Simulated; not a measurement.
**How much do the gradients of PbF2 with Br replacing F depend on the method?**

Cell: a supercell of PbF2 (space group Pnma) built from an entry of the Crystallography Open Database (COD), with the ions relaxed around the defect (PBE).

```cif
data_Pb8BrF15
_symmetry_space_group_name_H-M 'Cm'
_symmetry_Int_Tables_number 8
_cell_length_a 12.8538
_cell_length_b 7.7820
_cell_length_c 9.9805
_cell_angle_alpha 90.000
_cell_angle_beta 130.087
_cell_angle_gamma 90.000
loop_
_atom_site_label
_atom_site_type_symbol
_atom_site_symmetry_multiplicity
_atom_site_Wyckoff_symbol
_atom_site_fract_x
_atom_site_fract_y
_atom_site_fract_z
Pb1 Pb 2 a 0.9559 0.0000 0.9010
Pb2 Pb 2 a 0.4974 0.0000 0.9089
Pb3 Pb 4 b 0.3163 0.2522 0.1282
Pb5 Pb 4 b 0.6914 0.7476 0.3959
Pb7 Pb 2 a 0.0153 0.0000 0.5585
Pb8 Pb 2 a 0.0638 0.5000 0.6176
Br Br 2 a 0.2718 0.0000 0.8929
F10 F 2 a 0.2690 0.5000 0.9421
F11 F 4 b 0.4934 0.7478 0.0739
F13 F 4 b 0.9009 0.7293 0.4343
F15 F 2 a 0.8303 0.0000 0.5684
F16 F 2 a 0.8257 0.5000 0.5826
F17 F 2 a 0.7243 0.0000 0.2076
F18 F 2 a 0.1961 0.0000 0.1535
F19 F 4 b 0.5621 0.2665 0.8442
F21 F 4 b 0.1941 0.2701 0.6342
F23 F 2 a 0.0171 0.0000 0.3156
F24 F 2 a 0.5171 0.0000 0.3299
```

One atom of each set is listed; the run and its k-mesh use a cell of 24 atoms with edges of 8.57, 9.98, 7.51 Å.

First run. All values are calculated (DFT, PBE, plane waves and PAW, scalar-relativistic, 420 eV cutoff, Γ-centred 3×3×3 k-points, Fermi–Dirac smearing 0.01 eV), not measured.

| site | V_zz (10²¹ V/m²) | η |
| --- | --- | --- |
| Pb1 | 6.29 | 0.15 |
| Pb2 | -10.99 | 0.30 |
| Pb3 | -17.83 | 0.85 |
| Pb5 | -10.35 | 0.50 |
| Pb7 | -12.39 | 0.15 |
| Pb8 | -5.10 | 0.80 |
| Br | -7.67 | 0.74 |
| F11 | -2.67 | 0.57 |
| F15 | -1.40 | 0.26 |
| F16 | -4.13 | 0.58 |
| F17 | 0.29 | 0.98 |
| F19 | 1.72 | 0.28 |
| F21 | 3.22 | 0.20 |
| F24 | 0.59 | 0.86 |

Second run. The same atoms and settings, except that the functional is r2SCAN and the cutoff is 500 eV.

(1) Given the first result, estimate the second.

Answers

(1) 

```json
{"site": "Pb1", "V_zz": "6.30", "η": "0.25", "change of V_zz": "+0.01"}
{"site": "Pb2", "V_zz": "-11.08", "η": "0.27", "change of V_zz": "-0.09"}
{"site": "Pb3", "V_zz": "-17.55", "η": "0.84", "change of V_zz": "+0.28"}
{"site": "Pb5", "V_zz": "-10.27", "η": "0.46", "change of V_zz": "+0.08"}
{"site": "Pb7", "V_zz": "-12.20", "η": "0.15", "change of V_zz": "+0.19"}
{"site": "Pb8", "V_zz": "-4.78", "η": "0.78", "change of V_zz": "+0.32"}
{"site": "Br", "V_zz": "-7.37", "η": "0.84", "change of V_zz": "+0.30"}
{"site": "F11", "V_zz": "-2.69", "η": "0.50", "change of V_zz": "-0.02"}
{"site": "F15", "V_zz": "-1.46", "η": "0.18", "change of V_zz": "-0.06"}
{"site": "F16", "V_zz": "-3.91", "η": "0.55", "change of V_zz": "+0.22"}
{"site": "F17", "V_zz": "0.23", "η": "0.79", "change of V_zz": "-0.06"}
{"site": "F19", "V_zz": "1.63", "η": "0.39", "change of V_zz": "-0.09"}
{"site": "F21", "V_zz": "3.08", "η": "0.24", "change of V_zz": "-0.14"}
{"site": "F24", "V_zz": "0.49", "η": "0.95", "change of V_zz": "-0.10"}
```

The largest change of V_zz is on Pb8, from -5.10 to -4.78. In per cent, |V_zz| changes by -6 to +1 on Pb, -4 on Br, -17 to +4 on F (all sites that start above 0.5). Where |V_zz| stays above 0.1, η moves most on F17, from 0.98 to 0.79. The table leaves out 4 of the 18 sites, with |V_zz| up to 1.72; their tensors move by 0.15 at most along any direction. The statements above cover all sites.

The defect repeats with the cell of 24 atoms, so it feels its images: sites between two images don't show the values beside a lone defect, and zeros or small values of η there can come from the images' arrangement. F and Pb carry a gradient in the pure host already, so the values there aren't the defect's effect alone. The relaxation keeps the site symmetry m of the start, so the impurity can move only within its mirror plane; a start off the site could end lower. Spin–orbit coupling is left out, which by the program's warning shifts gradients at and beside heavy atoms such as Pb by some per cent, and by up to a factor of two.
For the first run: The cell keeps the host's lattice, where the PBE pressure is 8 GPa.

Run times: of two timed runs behind this (inputs of 24 atoms), the shorter took 3.3 min of wall time and the longer 9.2 min, on one thread of Arm Neoverse V2. Launch command: `dft run input.yaml --threads 1 --pin off --max-ram 3072MiB --backend cpu --events-out ev --progress --plain --runs-dir out`. The machines were shared, and the program was a development build.
